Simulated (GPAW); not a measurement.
Ti3Sn:

```
Sn Ti
1.0
     0.00000    3.30520    3.30520
     3.30520    0.00000    3.30520
     3.30520    3.30520    0.00000
Sn Ti
1 3
Direct
  0.50000 0.50000 0.50000
  0.00000 0.00000 0.00000
  0.25000 0.25000 0.25000
  0.75000 0.75000 0.75000
```

Measurements of this composition are mostly on another form, of space group No. 194.

| Quantity | Value |
| --- | --- |
| Program | GPAW 26.7.0 |
| Task | relaxation of cell and atoms |
| Functional | PBEsol |
| Potentials or basis | PAW data sets generated in the run's folder for this functional |
| Cutoff | 600 eV |
| Basis | pw |
| k mesh | 7 × 7 × 7 |
| Occupations | fermi-dirac, width 0.05 eV |
| Spin | no spin polarisation |

At the start: pressure -5.6 GPa; volume 18.05 Å³/atom.

**Question.** Where does the relaxation end?

**Answer.** Over 4 steps the energy falls by 12.4 meV/atom and the volume is 17.19 Å³/atom (-4.8 %); space group Fm-3m (No. 225, to 0.05 Å).

Step by step:
| step | energy change (eV) | largest force (eV/Å) | pressure (GPa) | volume (Å³) |
| --- | --- | --- | --- | --- |
| 1 | 0.0000 | 0.0000 | -5.64 | 72.21 |
| 2 | -0.0141 | 0.0000 | -4.92 | 71.72 |
| 3 | -0.0486 | 0.0000 | 0.29 | 68.60 |
| 4 | -0.0496 | 0.0000 | -0.01 | 68.77 |

Final structure:
```
Sn Ti
1.0
     0.00000    3.25174    3.25174
     3.25174    0.00000    3.25174
     3.25174    3.25174    0.00000
Sn Ti
1 3
Direct
  0.50000 0.50000 0.50000
  0.00000 0.00000 0.00000
  0.25000 0.25000 0.25000
  0.75000 0.75000 0.75000
```

Caveat: the real-space grid changes only in steps as the cell moves.

Time and hardware: the PBEsol cell relaxation behind this (4 atoms in its input) took 1.7 min on one thread of AMD EPYC 9R45 (Zen 5). The host was shared, so the time is rough.
